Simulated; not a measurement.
# HfS2 (P-3m1) in the unnamed code: band structure with HSE06

Aim: the band structure of HfS2 with HSE06.

Program: the unnamed code. These are calculated values, not measurements. Logs are shortened: lines on timing, memory, paths and dates and some standing lists are left out, and cuts for length are marked.

**The experiment to reproduce.**

“Stress-Tuned Optical Transitions in Layered 1T-MX2 (M= Hf, Zr, Sn; X= S, Se) Crystals”, 2022, arxiv:2210.12074 quotes, for a bulk crystal of HfS2: band gap 1.96 eV (indirect).

The runs below are set against these values where they give the same quantity.

## 1. The crystal as given

The structure is trigonal, space group P-3m1 (No. 164). Conventional cell: a = 3.640 Å, b = 3.640 Å, c = 6.056 Å, α = 90.00°, β = 90.00°, γ = 120.00°. Hf (site symmetry -3m) is surrounded by 6 S at 2.54 Å. S (site symmetry 3m) has 3 Hf at 2.54 Å as nearest neighbours.

The cell is a database's computed one.

## 2. Band structure, HSE06

The input, input:

```
crystal:
  lattice:
    - [3.63966418, 0.0, 0.0]
    - [-1.81983209, 3.1520416411, 0.0]
    - [0.0, 0.0, 6.05556247]
  atoms:
    - { symbol: Hf, position: [0.0, 0.0, 0.0] }
    - { symbol: S, position: [0.3333333333, 0.6666666667, 0.23604795] }
    - { symbol: S, position: [0.6666666667, 0.3333333333, 0.76395205] }
hamiltonian:
  xc: hse06
  pseudopotentials: { kind: paw }
kpoints:
  mp_grid: { grid: [6, 6, 4] }
  band_path:
    path:
      - [[0.0, 0.0, 0.0], [0.5, 0.0, 0.0], [0.3333333333, 0.3333333333, 0.0], [0.0, 0.0, 0.0], [0.0, 0.0, 0.5], [0.5, 0.0, 0.5], [0.3333333333, 0.3333333333, 0.5], [0.0, 0.0, 0.5]]
      - [[0.5, 0.0, 0.5], [0.5, 0.0, 0.0]]
      - [[0.3333333333, 0.3333333333, 0.0], [0.3333333333, 0.3333333333, 0.5]]
    npoints: 4
scf:
  occupations: { method: fermi_dirac, width: 0.05 }
  n_extra_bands: 7
output:
  forces: true
  stress: true
  eigenvalues: true
  fatbands: false
```

Potentials or basis: unnamed-code PAW.

Output:

```text
Warning: output.stress: scf.convergence.dr2_threshold = 1e-7 eV (the SCF's general default) is looser than the 3e-10 eV advised for a printed stress (1e-10 eV for each atom of the cell: 3). What an SCF threshold leaves in a stress goes as its square root, and in the free energy as the threshold itself, and one threshold admits the most on a small cell: of the crystals measured, under no hybrid functional and no lock of the moments, on runs that ended without the residual-converged pass, on stresses that held no estimate of that error, the worst erred by over 100 MPa in a component at 1e-7 eV an atom and by under 5 at 1e-10. Set scf.convergence.dr2_threshold to 3e-10 eV or tighter. The threshold is an SCF's pass mark: one that does not reach it within its budget of iterations ends unconverged, or closes short of it on a stop that the run arms, and scf.convergence.dr2_threshold's page says what that costs each kind of run
Warning: output.stress: scf.exx.energy_threshold = 1e-6 eV is looser than the 3e-8 eV advised for a stress under a hybrid functional (1e-8 eV for each atom of the cell: 3). Every SCF of the exchange loop can meet its threshold on dr2 while the loop round them stops early: no threshold on dr2 bounds what that leaves in the stress. Set scf.exx.energy_threshold to 3e-8 eV or tighter. The threshold is the loop's pass mark: a loop that does not reach it within its budget of cycles ends unconverged, and scf.exx.energy_threshold's page has the law
scf.n_extra_bands = 7 over 19 filled bands (N_el = 38.0): the run solves 26 bands
GPUs: using 1 of 1 available (devices: 1).
Engine: dft, x86_64-unknown-linux-gnu
Pseudopotentials: kind: paw
Pseudopotential: Hf, paw, valence charge 26, recommended cutoff 420 eV (normal), Hf.paw
Pseudopotential: S, paw, valence charge 6, recommended cutoff 420 eV (normal), S.paw
Functional definition: HSE06
  parameter a = 0.25
  parameter omega = 0.11/bohr
  exchange = pbe_x - a*pbe_x_sr(omega) + a*exact_x_sr(omega)
  correlation = pbe_c
device memory: the entry about to start is reckoned to put 0.8 GiB on a device that reports 62.3 GiB free (of which the cap on the GPU budget leaves the run 18.0 GiB)
GPU FFT provider: cuFFT
GPU libraries: cuBLAS 13.8.2, cuFFT 12.4.0, cuSOLVER 12.3.4
Crystal: 3 atoms, lattice volume = 69.472 Å³
Basis set: ecut = 420 eV, 1317 PW (Γ), exchange–correlation on 50×50×90 points (8 copies of the dense FFT grid, shifted against one another)
Bands: 26, of which v1, the nominal top of the filled ones, is band 19 counted from 1 (18 counted from 0)
Symmetry: 12 space group operations
Space group: P-3m1 (ITA 164), of the structure as read, at distance tolerance 4.1e-5 Å
k-points: 24 of 144
Non-local potential: Hf, projectors of the file, l = 0: 3, l = 1: 2, l = 2: 2, l = 3: 3
Non-local potential: S, projectors of the file, l = 0: 2, l = 1: 2, l = 2: 2
PAW form: soft (Blöchl's): semilocal exchange-correlation on the pseudo side does not see the compensation charge
PAW frozen core: Hf, regenerated for the run's functional, and the local potential with it (the file was generated under x = pbe(κ = 0.804, μ = 0.2195149727645171), c = pbe(β = 0.06672455060314922))
PAW frozen core: S, regenerated for the run's functional, and the local potential with it (the file was generated under x = pbe(κ = 0.804, μ = 0.2195149727645171), c = pbe(β = 0.06672455060314922))
PAW one-centre angular grid: Hf, 590 points (default); XC on 64 Gauss nodes
PAW one-centre angular grid: S, 110 points (default); XC on 64 Gauss nodes
Initial density: superposition of atomic densities (neutral atoms: chi_scale 0, normalization atom), corrected by the library's trained network
Initial wavefunctions: pseudopotential atomic-orbital guess
GPU buffer pool allocated for 28125 grid points (all kernels)
GPU transforms: local potential and band sums: pruned to the plane-wave sphere, on 25×25×45
Functional: x = pbe(κ = 0.804, μ = 0.2195149727645171), c = pbe(β = 0.06672455060314922), warm-up for x = pbe(κ = 0.804, μ = 0.2195149727645171) + 0.25 (exact − pbe) at short range (hse, ω = 0.20786987370883472 Å⁻¹), c = pbe(β = 0.06672455060314922); HSE06 as pw.x's `hse` composes it (authors' and Libxc's form: `xc: wpbeh`)
SCF iter   1: F=—  HF=-17530.174805 eV  |F-HF|=—  |Δ(HF+E_count)|=         —  Δρ=1.64e-3  dr2=1.48e-3  ethr=1.77e-3  ⟨swp⟩=8.5  Hψ=2674  notcnv=0
preconditioner: auto → none  [insulator: Δε(μ)=1.196 eV  Ē_g=13.263 eV  σ=0.050 eV  W_gap=1.00  n_scr=22 (ndim 8)  ℏωp=24.4 eV  f_vac=0.109  D(μ)=0.00/eV (n_scr^D=0)]
SCF iter   2: F=—  HF=-17530.175088 eV  |F-HF|=—  |Δ(HF+E_count)|=   2.82e-4  Δρ=9.38e-4  dr2=1.39e-3  ethr=3.88e-6  ⟨swp⟩=5.3  Hψ=2270  notcnv=0  defer=7
SCF iter   3: F=—  HF=-17530.174834 eV  |F-HF|=—  |Δ(HF+E_count)|=   2.54e-4  Δρ=5.86e-4  dr2=1.49e-4  ethr=3.65e-6  ⟨swp⟩=3.2  Hψ=1177  notcnv=0  defer=1
SCF iter   4: F=-17530.175036 eV  HF=-17530.175025 eV  |F-HF|=1.04e-5  |Δ(HF+E_count)|=   1.91e-4  Δρ=2.34e-4  dr2=2.88e-5  ethr=3.92e-7  ⟨swp⟩=3.0  Hψ=1389  notcnv=0
SCF 1 stopped early in 4 iterations: F = -17530.175036 eV  dr2 = 2.88e-5
device memory: the entry about to start is reckoned to put 1.4 GiB (of the 1.4 GiB reckoned in all, the device holds 0.1 GiB already) on a device that reports 62.2 GiB free (of which the cap on the GPU budget leaves the run 17.9 GiB)
GPU FFT provider: cuFFT
GPU libraries: cuBLAS 13.8.2, cuFFT 12.4.0, cuSOLVER 12.3.4
Initial density: handed on by an earlier stage of this run
Initial wavefunctions: those handed on with the density
GPU buffer pool allocated for 28125 grid points (all kernels)
GPU transforms: local potential and band sums: pruned to the plane-wave sphere, on 25×25×45
Functional: x = pbe(κ = 0.804, μ = 0.2195149727645171) + 0.25 (exact − pbe) at short range (hse, ω = 0.20786987370883472 Å⁻¹), c = pbe(β = 0.06672455060314922); HSE06 as pw.x's `hse` composes it (authors' and Libxc's form: `xc: wpbeh`)
Exchange kernel: α = 0.2500, screened, ω = 0.2079 Å⁻¹, Wigner–Seitz truncation, v(0) = 1046.3375 eV·Å³, q-mesh 6×6×4, nearest image of the exchange supercell L = 21.84 Å, pair-density grid 18×18×27, without the augmentation charges, whose exchange is taken in its separable form by FFT convolution over the k-point mesh (sized by the pseudopotential files, 24×24×45 at the most), smooth part of the exact exchange by density-matrix convolution in up to 4.18 GiB of GPU memory as planned if the GPU has room (build and FFT work areas not counted)
Frozen-core exchange: fock
SCF iter   1: F=—  HF=-17531.921415 eV  |F-HF|=—  |Δ(HF+E_count)|=         —  Δρ=6.37e-3  dr2=5.75e-2  ethr=7.58e-7  ⟨swp⟩=9.3  Hψ=3323  notcnv=0
preconditioner: auto → none  [insulator: Δε(μ)=2.123 eV  Ē_g=16.353 eV  σ=0.050 eV  W_gap=1.00  n_scr=22 (ndim 8)  ℏωp=24.4 eV  f_vac=0.109  D(μ)=0.00/eV (n_scr^D=0)]
SCF iter   2: F=—  HF=-17531.867374 eV  |F-HF|=—  |Δ(HF+E_count)|=   5.40e-2  Δρ=3.99e-3  dr2=2.38e-2  ethr=7.58e-7  ⟨swp⟩=5.0  Hψ=2653  notcnv=0
SCF iter   3: F=—  HF=-17531.862805 eV  |F-HF|=—  |Δ(HF+E_count)|=   4.57e-3  Δρ=1.87e-3  dr2=6.32e-3  ethr=7.58e-7  ⟨swp⟩=4.5  Hψ=2219  notcnv=0
SCF iter   4: F=—  HF=-17531.876282 eV  |F-HF|=—  |Δ(HF+E_count)|=   1.35e-2  Δρ=1.27e-3  dr2=1.68e-3  ethr=7.58e-7  ⟨swp⟩=4.1  Hψ=1894  notcnv=0
SCF iter   5: F=—  HF=-17531.875430 eV  |F-HF|=—  |Δ(HF+E_count)|=   8.52e-4  Δρ=5.43e-4  dr2=2.38e-4  ethr=7.58e-7  ⟨swp⟩=3.0  Hψ=1399  notcnv=0
SCF iter   6: F=—  HF=-17531.875252 eV  |F-HF|=—  |Δ(HF+E_count)|=   1.78e-4  Δρ=1.82e-4  dr2=4.30e-5  ethr=3.36e-7  ⟨swp⟩=3.4  Hψ=1364  notcnv=0
SCF iter   7: F=—  HF=-17531.875506 eV  |F-HF|=—  |Δ(HF+E_count)|=   2.54e-4  Δρ=1.54e-4  dr2=5.06e-5  ethr=3.74e-8  ⟨swp⟩=4.9  Hψ=2078  notcnv=0
iter 8 solved again at ethr=7.84e-10 eV; its pass at ethr=3.74e-8 eV (dr2=2.98e-7 eV) is discarded
SCF iter   8: F=-17531.875491 eV  HF=-17531.875491 eV  |F-HF|=1.67e-7  |Δ(HF+E_count)|=   1.49e-5  Δρ=2.55e-5  dr2=1.26e-6  ethr=7.84e-10  ⟨swp⟩=3.7  Hψ=2818  notcnv=0  defer=1
SCF 2 stopped early in 8 iterations: F = -17531.875491 eV  dr2 = 1.26e-6
  Residual-converged pass: ⟨swp⟩=3.0  Hψ=1323  notcnv=0  max |occ|·‖R‖ = 6.5e-6 eV (tolerance 6.7e-6 eV)  dr2=1.26e-6  dr2_onsite=1.03e-7  max |Δocc| = 1.6e-17
hybrid outer 1: dexx = +1.521e-2 eV, tail = 1.14e-3 eV
GPU FFT provider: cuFFT
GPU libraries: cuBLAS 13.8.2, cuFFT 12.4.0, cuSOLVER 12.3.4
GPU buffer pool allocated for 28125 grid points (all kernels)
GPU transforms: local potential and band sums: pruned to the plane-wave sphere, on 25×25×45
Exchange kernel: α = 0.2500, screened, ω = 0.2079 Å⁻¹, Wigner–Seitz truncation, v(0) = 1046.3375 eV·Å³, q-mesh 6×6×4, nearest image of the exchange supercell L = 21.84 Å, pair-density grid 18×18×27, without the augmentation charges, whose exchange is taken in its separable form by FFT convolution over the k-point mesh (sized by the pseudopotential files, 24×24×45 at the most), smooth part of the exact exchange by density-matrix convolution in up to 4.18 GiB of GPU memory as planned if the GPU has room (build and FFT work areas not counted)
Frozen-core exchange: fock
SCF iter   1: F=—  HF=-17531.875249 eV  |F-HF|=—  |Δ(HF+E_count)|=         —  Δρ=1.01e-4  dr2=1.34e-5  ethr=1.49e-5  ⟨swp⟩=2.1  Hψ=1250  notcnv=0
preconditioner: auto → none  [insulator: Δε(μ)=2.056 eV  Ē_g=16.086 eV  σ=0.050 eV  W_gap=1.00  n_scr=22 (ndim 8)  ℏωp=24.4 eV  f_vac=0.110  D(μ)=0.00/eV (n_scr^D=0)]
SCF iter   2: F=—  HF=-17531.875247 eV  |F-HF|=—  |Δ(HF+E_count)|=   2.65e-6  Δρ=2.84e-5  dr2=4.16e-7  ethr=3.42e-8  ⟨swp⟩=3.0  Hψ=1228  notcnv=0
SCF iter   3: F=—  HF=-17531.875248 eV  |F-HF|=—  |Δ(HF+E_count)|=   1.22e-6  Δρ=8.15e-6  dr2=6.66e-8  ethr=6.94e-10  ⟨swp⟩=4.5  Hψ=1960  notcnv=0  defer=1
SCF iter   4: F=—  HF=-17531.875248 eV  |F-HF|=—  |Δ(HF+E_count)|=   2.32e-8  Δρ=1.32e-6  dr2=2.57e-9  ethr=1.52e-10  ⟨swp⟩=3.1  Hψ=1354  notcnv=0
SCF iter   5: F=-17531.875248 eV  HF=-17531.875248 eV  |F-HF|=6.66e-10  |Δ(HF+E_count)|=   1.73e-8  Δρ=1.07e-6  dr2=9.55e-10  ethr=2.31e-12  ⟨swp⟩=5.0  Hψ=2033  notcnv=0  defer=2
SCF 3 converged in 5 iterations: F = -17531.875248 eV  dr2 = 9.55e-10
  Residual-converged pass: ⟨swp⟩=2.5  Hψ=1126  notcnv=0  max |occ|·‖R‖ = 5.3e-7 eV (tolerance 5.4e-7 eV)  dr2=9.54e-10  dr2_onsite=4.06e-11  max |Δocc| = 3.6e-18
hybrid outer 2: dexx = +1.436e-6 eV, tail = 8.01e-8 eV, Δε = 5.83e-3 eV (about 2.16e-4 eV left of the loop's levels), ΔF = 1.49e-2 eV/Å (tail 2.60e-3)
GPU FFT provider: cuFFT
GPU libraries: cuBLAS 13.8.2, cuFFT 12.4.0, cuSOLVER 12.3.4
GPU buffer pool allocated for 28125 grid points (all kernels)
GPU transforms: local potential and band sums: pruned to the plane-wave sphere, on 25×25×45
Exchange kernel: α = 0.2500, screened, ω = 0.2079 Å⁻¹, Wigner–Seitz truncation, v(0) = 1046.3375 eV·Å³, q-mesh 6×6×4, nearest image of the exchange supercell L = 21.84 Å, pair-density grid 18×18×27, without the augmentation charges, whose exchange is taken in its separable form by FFT convolution over the k-point mesh (sized by the pseudopotential files, 24×24×45 at the most), smooth part of the exact exchange by density-matrix convolution in up to 4.18 GiB of GPU memory as planned if the GPU has room (build and FFT work areas not counted)
Frozen-core exchange: fock
SCF iter   1: F=—  HF=-17531.875248 eV  |F-HF|=—  |Δ(HF+E_count)|=         —  Δρ=2.84e-6  dr2=3.77e-9  ethr=1.05e-9  ⟨swp⟩=5.9  Hψ=1474  notcnv=0
preconditioner: auto → none  [insulator: Δε(μ)=2.057 eV  Ē_g=16.087 eV  σ=0.050 eV  W_gap=1.00  n_scr=22 (ndim 8)  ℏωp=24.4 eV  f_vac=0.110  D(μ)=0.00/eV (n_scr^D=0)]
SCF iter   2: F=-17531.875248 eV  HF=-17531.875248 eV  |F-HF|=2.98e-10  |Δ(HF+E_count)|=  4.29e-10  Δρ=6.01e-7  dr2=5.10e-10  ethr=7.32e-12  ⟨swp⟩=4.0  Hψ=1511  notcnv=0
SCF 4 converged in 2 iterations: F = -17531.875248 eV  dr2 = 5.10e-10
  Residual-converged pass: ⟨swp⟩=3.0  Hψ=1225  notcnv=0  max |occ|·‖R‖ = 9.2e-7 eV (tolerance 9.3e-7 eV)  dr2=5.14e-10  dr2_onsite=6.91e-11  max |Δocc| = 4.9e-19
hybrid outer 3: dexx = +9.759e-10 eV, tail = 1.37e-9 eV, Δε = 1.19e-4 eV (about 2.67e-5 eV left of the loop's levels), ΔF = 5.71e-6 eV/Å (tail 2.66e-4)
device memory: the entry about to start is reckoned to put 0.5 GiB on a device that reports 69.6 GiB free (of which the cap on the GPU budget leaves the run 18.0 GiB)
NSCF: frozen V_eff on 39 k-points, pencils in batches of 32, up to order 116
hybrid SCF converged: 3 outer / 15 inner (+4 warm-up), last move |dexx| = 9.76e-10 eV, tail = 1.37e-9 eV
Stability not checked: this state was not tested for a lower state beside it, because the functional holds exact exchange (a hybrid, or Hartree-Fock), whose exchange loop this test does not read (fock_operator; see scf.lower_state_search)
Free energy (F): -17531.875248 eV
Frozen-core exchange: fock
Harris-Foulkes:  -17531.875248 eV  (|F-HF|=2.98e-10)
Internal energy: -17531.875248 eV  (E = F + TS)
E sigma→0 (E₀):  -17531.875248 eV
Fermi energy:    8.880973 eV
--- Per-component energies (eV) ---
  E_band       = -321.612239
  E_kinetic    = 629.830470
  E_local      = -8453.256453  (includes V_loc(G=0)·N_el)
  E_nonlocal   = -1202.110889
  E_hartree    = 3897.565492
  E_xc         = -392.071768
  E_vxc        = -349.684789  (∫ρ·V_xc dr)
  E_exx        = -137.802833  (= α·E_x^exact, valence–valence)
  E_paw        = -8078.690162  (= ΣΔE_a)
  E_vpaw       = 1534.083728  (= ΣTr[D̂ρ^β])
  E_aug_tail   = 0.000002  (compensation charges beyond the density's cutoff)
  E_ewald      = -3796.304433
  E_core_change = 0.965325  (= ΣΔE_core)
  E_smearing   = -0.000000  (= −TS)
  E_closure    = 0.000001  (closes the sum)
  Σ components = -17531.875248   (vs F -17531.875248, Δ=3.64e-12)
--- Forces (eV/Å), atoms counted from 1 ---
  atom   1  Hf    -0.00000000     0.00000000     0.00000000
  atom   2  S     -0.00000000    -0.00000000     0.04728279
  atom   3  S      0.00000000     0.00000000    -0.04728279
  max |Σ_I F_I| component: 7.00e-27 eV/Å
--- Stress (GPa, compression-positive) ---
        0.919256       0.000000       0.000000
        0.000000       0.919256       0.000000
        0.000000       0.000000       1.245421
  P = ⅓ Tr σ = 1.0280 GPa (10.280 kbar)
--- Band table (eV; the first three rows and the last of 24) ---
  k-point 0: bands = ["-57.3164", "-24.6181", "-24.4799", "-24.4799", "-7.3045", "-7.2687", "-7.2513", "-7.2513", "-7.2450", "-7.2450", "-7.2307", "-6.5024", "-4.6145", "2.8651", "4.8215", "4.8215", "7.8057", "7.8352", "7.8352", "10.8469", "10.8469", "11.6173", "14.4399", "14.5383", "14.5383", "14.6996"]
  k-point 1: bands = ["-57.3164", "-24.6182", "-24.4799", "-24.4799", "-7.3058", "-7.2687", "-7.2513", "-7.2513", "-7.2450", "-7.2450", "-7.2307", "-6.4222", "-4.7596", "3.2833", "4.8359", "4.8359", "7.0208", "7.7879", "7.7879", "10.8302", "10.8302", "11.7963", "14.7040", "14.7040", "14.8111", "15.2727"]
  k-point 2: bands = ["-57.3164", "-24.6182", "-24.4799", "-24.4799", "-7.3070", "-7.2687", "-7.2513", "-7.2513", "-7.2450", "-7.2450", "-7.2307", "-6.3286", "-4.9155", "3.8698", "4.8506", "4.8506", "6.1536", "7.7411", "7.7411", "10.8134", "10.8134", "11.8872", "14.8844", "14.8844", "15.0235", "16.4696"]
  k-point 23: bands = ["-57.3076", "-24.6448", "-24.6448", "-24.5673", "-7.2624", "-7.2624", "-7.2596", "-7.2530", "-7.2521", "-7.2521", "-7.2379", "-4.7697", "-4.7697", "3.7987", "3.8944", "3.8944", "5.5984", "5.9267", "5.9267", "11.6979", "12.4042", "12.4042", "15.1935", "15.1935", "17.2541", "17.9332"]
```

It took 60 s on 1 × NVIDIA H100 80GB HBM3 with 2 threads of AMD EPYC 7R13 (Zen 3), shared host; peak memory 2.7 GiB.

Results:

* Free energy: -17531.8752 eV
* Pressure: 1.0 GPa
* Largest force: 0.047 eV/Å
* Band gap on the k mesh: 2.06 eV, indirect (least direct gap 2.91 eV)
* Band gap along the path: 2.02 eV, indirect (least direct gap 2.96 eV)

Forces on the atoms (eV/Å):
```
Hf   0.000  0.000  0.000
S    0.000  0.000  0.047
S    0.000  0.000 -0.047
```

Stress tensor (GPa, compression positive):
```
0.92 0.00 0.00
0.00 0.92 0.00
0.00 0.00 1.25
```

Levels at the corners of the path, in eV from the valence-band top:
```csv
point,band 15,band 16,band 17,band 18,band 19,band 20,band 21,band 22,band 23,band 24
Γ,-3.05,-3.05,-0.06,-0.03,-0.03,2.98,2.98,3.75,6.57,6.67
M,-3.21,-2.71,-2.58,-1.93,-1.39,2.16,5.23,5.24,7.53,7.65
K,-3.81,-3.81,-2.24,-2.24,-1.85,3.62,4.84,4.84,6.82,6.82
Γ,-3.05,-3.05,-0.06,-0.03,-0.03,2.98,2.98,3.75,6.57,6.67
A,-3.02,-3.02,-1.72,-0.13,-0.13,2.94,2.94,4.02,7.02,7.02
L,-3.70,-2.83,-2.49,-1.21,-1.02,2.02,5.22,5.29,6.78,7.21
H,-3.97,-3.97,-2.27,-1.94,-1.94,3.83,4.54,4.54,7.32,7.32
A,-3.02,-3.02,-1.72,-0.13,-0.13,2.94,2.94,4.02,7.02,7.02
L,-3.70,-2.83,-2.49,-1.21,-1.02,2.02,5.22,5.29,6.78,7.21
M,-3.21,-2.71,-2.58,-1.93,-1.39,2.16,5.23,5.24,7.53,7.65
K,-3.81,-3.81,-2.24,-2.24,-1.85,3.62,4.84,4.84,6.82,6.82
H,-3.97,-3.97,-2.27,-1.94,-1.94,3.83,4.54,4.54,7.32,7.32
```

Caveat: spin-orbit coupling is left out, which moves the levels of the heavy elements; this functional lacks dispersion, which binds the layers, so the pressure and a relaxed spacing across them are unreliable; the PAW data sets come from PBE, with cores solved anew for the run's functional, which leaves a small shift of forces and pressure; the thresholds are loose for stress.

## 3. Against experiment

Step 2. A measured gap of HfS2 is 1.96 eV (indirect; quoted in “Stress-Tuned Optical Transitions in Layered 1T-MX2 (M= Hf, Zr, Sn; X= S, Se) Crystals”, 2022, arxiv:2210.12074); the calculated 2.02 eV misses it by +0.06 eV. Spin-orbit coupling on Hf is left out. The value is that of HSE06, without temperature or zero-point motion. The cell is a database's relaxed one, not the measured one, which moves gaps too.
